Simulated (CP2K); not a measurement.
Here is a CP2K 2026.2 calculation.

nai_bands.inp

```
&GLOBAL
  PROJECT nai_bands
  RUN_TYPE ENERGY
  PRINT_LEVEL LOW
&END GLOBAL
&FORCE_EVAL
  METHOD QS
  &DFT
    BASIS_SET_FILE_NAME BASIS_MOLOPT_UZH
    POTENTIAL_FILE_NAME POTENTIAL_UZH
    &MGRID
      CUTOFF 1400
      REL_CUTOFF 60
      NGRIDS 5
    &END MGRID
    &QS
      METHOD GPW
      EPS_DEFAULT 1.0E-9
    &END QS
    &KPOINTS
      SCHEME MONKHORST-PACK 7 7 7
      GAMMA_CENTERED T
      SYMMETRY T
      SYMMETRY_BACKEND SPGLIB
    &END KPOINTS
    &SCF
      SCF_GUESS ATOMIC
      EPS_SCF 1.0E-6
      MAX_SCF 100
      ADDED_MOS 10
      CHOLESKY OFF
      EPS_EIGVAL 1.0E-7
      &DIAGONALIZATION ON
        ALGORITHM STANDARD
      &END DIAGONALIZATION
      &MIXING ON
        METHOD BROYDEN_MIXING
        ALPHA 0.4
        BETA 1.5
        NBUFFER 8
      &END MIXING
      &SMEAR ON
        METHOD FERMI_DIRAC
        ELECTRONIC_TEMPERATURE 116.05
      &END SMEAR
    &END SCF
    &XC
      &XC_FUNCTIONAL
        &MGGA_X_TB09
        &END MGGA_X_TB09
        &LDA_C_PW
        &END LDA_C_PW
      &END XC_FUNCTIONAL
    &END XC
    &PRINT
      &KPOINTS ON
      &END KPOINTS
      &MULLIKEN ON
      &END MULLIKEN
      &MO ON
        ENERGIES T
        OCCUPATION_NUMBERS T
        &EACH
          QS_SCF 0
        &END EACH
        ADD_LAST NUMERIC
      &END MO
      &BAND_STRUCTURE
        FILE_NAME bands.bs
        ADDED_MOS 6
        &KPOINT_SET
          UNITS B_VECTOR
          NPOINTS 6
          SPECIAL_POINT GAMMA 0.00000000 0.00000000 0.00000000
          SPECIAL_POINT X 0.50000000 0.00000000 0.50000000
          SPECIAL_POINT W 0.50000000 0.25000000 0.75000000
          SPECIAL_POINT K 0.37500000 0.37500000 0.75000000
          SPECIAL_POINT GAMMA 0.00000000 0.00000000 0.00000000
          SPECIAL_POINT L 0.50000000 0.50000000 0.50000000
          SPECIAL_POINT U 0.62500000 0.25000000 0.62500000
          SPECIAL_POINT W 0.50000000 0.25000000 0.75000000
          SPECIAL_POINT L 0.50000000 0.50000000 0.50000000
          SPECIAL_POINT K 0.37500000 0.37500000 0.75000000
        &END KPOINT_SET
        &KPOINT_SET
          UNITS B_VECTOR
          NPOINTS 6
          SPECIAL_POINT U 0.62500000 0.25000000 0.62500000
          SPECIAL_POINT X 0.50000000 0.00000000 0.50000000
        &END KPOINT_SET
      &END BAND_STRUCTURE
    &END PRINT
  &END DFT
  &SUBSYS
    &CELL
      ABC 4.5769607733 4.5769607733 4.5769607733
      ALPHA_BETA_GAMMA 59.9999999998 60.0000000004 60.0000000005
      PERIODIC XYZ
    &END CELL
    &COORD
      SCALED
      I   0.5000000000 0.5000000000 0.5000000000
      Na  0.0000000000 0.0000000000 0.0000000000
    &END COORD
    &KIND I
      BASIS_SET TZVP-MOLOPT-PBE-GTH-q7
      POTENTIAL GTH-PBE-q7
    &END KIND
    &KIND Na
      BASIS_SET TZVP-MOLOPT-PBE-GTH-q9
      POTENTIAL GTH-PBE-q9
    &END KIND
    &PRINT
      &ATOMIC_COORDINATES ON
      &END ATOMIC_COORDINATES
      &CELL ON
      &END CELL
    &END PRINT
  &END SUBSYS
  &PRINT
    &FORCES ON
    &END FORCES
  &END PRINT
&END FORCE_EVAL
```

Potentials or basis: POTENTIAL_UZH I GTH-PBE-q7, Na GTH-PBE-q9; TZVP-MOLOPT-PBE-GTH basis.

Run with:

```console
$ OMP_NUM_THREADS=1 cp2k.psmp -i nai_bands.inp -o nai_bands.out
```

Estimate the band gap along the path.

4.10 eV, direct.

What does it give for the Mulliken charges?

I -0.92; Na +0.92 e.

Levels at the corners of the path, in eV from the valence-band top:
| point | band 5 | band 6 | band 7 | band 8 | band 9 | band 10 | band 11 | band 12 |
| --- | --- | --- | --- | --- | --- | --- | --- | --- |
| Γ | -10.79 | 0.00 | 0.00 | 0.00 | 4.10 | 12.40 | 12.40 | 12.40 |
| X | -10.39 | -1.83 | -0.72 | -0.72 | 4.87 | 10.64 | 10.85 | 12.51 |
| W | -10.38 | -1.35 | -1.35 | -0.90 | 6.28 | 8.65 | 9.24 | 9.24 |
| K | -10.39 | -1.58 | -1.29 | -0.58 | 5.77 | 8.46 | 9.74 | 10.17 |
| Γ | -10.79 | 0.00 | 0.00 | 0.00 | 4.10 | 12.40 | 12.40 | 12.40 |
| L | -10.47 | -2.11 | -0.27 | -0.27 | 5.68 | 8.27 | 8.27 | 9.38 |
| U | -10.39 | -1.58 | -1.29 | -0.58 | 5.77 | 8.46 | 9.74 | 10.17 |
| W | -10.38 | -1.35 | -1.35 | -0.90 | 6.28 | 8.65 | 9.24 | 9.24 |
| L | -10.47 | -2.11 | -0.27 | -0.27 | 5.68 | 8.27 | 8.27 | 9.38 |
| K | -10.39 | -1.58 | -1.29 | -0.58 | 5.77 | 8.46 | 9.74 | 10.17 |
| U | -10.39 | -1.58 | -1.29 | -0.58 | 5.77 | 8.46 | 9.74 | 10.17 |
| X | -10.39 | -1.83 | -0.72 | -0.72 | 4.87 | 10.64 | 10.85 | 12.51 |

Caveat: this is a model potential without an energy functional, so only levels have meaning; spin-orbit coupling is left out, which moves the levels of the heavy elements; the basis of atomic orbitals isn't converged, which shifts pressures, moduli and gaps.

Cost: the TB-mBJ band structure behind this (2 atoms in its input) took 87 s (wall time) on one thread of Intel Xeon Platinum 8259CL (Skylake/Cascade Lake). The host was shared, so the time is rough.
